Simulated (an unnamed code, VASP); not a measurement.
One calculation of GaP, two programs

```
Ga P
1.0
     3.84172    0.00000    0.00000
    -1.92086    3.32703    0.00000
     0.00000    0.00000    6.33293
Ga P
2 2
Direct
  0.33333 0.66667 0.00005
  0.66667 0.33333 0.50005
  0.33333 0.66667 0.37395
  0.66667 0.33333 0.87395
```

Measurements of this composition are mostly on another form, of space group No. 216.

Alike in both runs: task relaxation of cell and atoms; functional PBE; k mesh 8 × 8 × 4; occupations fermi-dirac, width 0.05 eV; no spin polarisation.

```csv
,VASP,unnamed code
version,VASP 6.6.1,unnamed code
potentials or method,"VASP PAW PBE potentials, release 64 (Ga_h, P_h)",unnamed-code PAW
plane-wave cutoff (eV),980,420
valence electrons in the cell,36,36
```

```tsv
	VASP	unnamed code	unnamed code less VASP
gap on the k mesh at the Fermi level, each at its own relaxed structure (eV)	1.29	1.29	-0.002
relaxed volume (Å³/atom)	20.85	20.85	-0.002
relaxed cell length with the largest relative difference (Å)	6.395	6.394	-0.0013
energy change over the relaxation (meV/atom)	-5	-5	0.0
```

Caveats: the plane-wave basis is chosen anew once the cell has moved, so the energies of steps on either side of that aren't comparable (unnamed code). A k mesh can miss the band edges. Expect the measured gap to be larger: semilocal functionals such as PBE lack the derivative discontinuity.

Cost of the runs:

- unnamed code: 27 s of wall time on 2 threads of an AMD EPYC (Zen 3), started by `dft run input.yaml --threads 2 --pin off --max-ram 5632MiB --backend cpu --events-out ev --progress --plain --runs-dir out`.

Each time is that of a single run on a host shared with other jobs, which can slow it. The unnamed code's time covers its whole relaxation, of 4 steps. The unnamed code was a development build. These times show the scale of the cost.
